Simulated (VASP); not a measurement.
**InGaN2: single point with PBE**

Crystal: InGaN2.

```
CELL_PARAMETERS angstrom
3.35724 0.00000 0.00000
-1.67862 2.90745 0.00000
0.00000 0.00000 5.64949
ATOMIC_POSITIONS crystal
In 0.00000 0.00000 0.02076
Ga 0.66667 0.33333 0.50121
N 0.66667 0.33333 0.09998
N 0.00000 0.00000 0.61965
```

The cell comes from a database or a generator and needn't be the stable form of this composition.

The cell isn't the ideal one: strained and moved within the space group.

```yaml
Program: VASP 6.6.1
Task: single point
Functional: PBE
Potentials_or_basis: VASP PAW PBE potentials, release 64 (In_d, Ga_d, N)
Cutoff: 520 eV
k_mesh: 12 × 12 × 6
Occupations: gaussian, width 0.05 eV
Spin: no spin polarisation
```

```yaml
Pressure: 8.2 GPa
Largest_force: 3.244 eV/Å
Band_gap_on_the_k_mesh: 0.39 eV, direct
```

Forces on the atoms (eV/Å):
```
In   0.000  0.000 -1.975
Ga   0.000  0.000  0.199
N    0.000  0.000  3.244
N    0.000  0.000 -1.468
```

Stress tensor (GPa, compression positive):
```
15.66  0.00  0.00
 0.00 15.66  0.00
 0.00  0.00 -6.68
```

Levels at points of the mesh, in eV from the valence-band top:
```csv
k point,band 14,band 15,band 16,band 17,band 18,band 19,band 20,band 21,band 22,band 23
"(0.00, 0.00, 0.00)",-0.85,-0.85,-0.25,0.00,0.00,0.39,3.13,7.21,9.05,9.05
"(0.50, 0.00, 0.00)",-5.31,-3.39,-2.52,-1.61,-1.33,3.84,4.83,5.28,7.24,8.36
"(0.00, 0.00, 0.50)",-3.49,-0.66,-0.66,-0.19,-0.19,2.62,3.04,6.49,7.70,9.04
"(0.50, 0.00, 0.50)",-5.93,-2.10,-1.81,-1.80,-1.44,3.47,3.56,6.16,7.38,7.92
```

Run time: 4.5 min on 1 thread of Intel(R) Xeon(R) 6975P-C (Granite Rapids), with other jobs on the host, peak memory 0.28 GiB.

Caveat: spin-orbit coupling is left out, which moves the levels of the heavy elements; forces of over 1 eV/Å show positions far from the minimum, so gaps and moduli don't describe the material at rest.
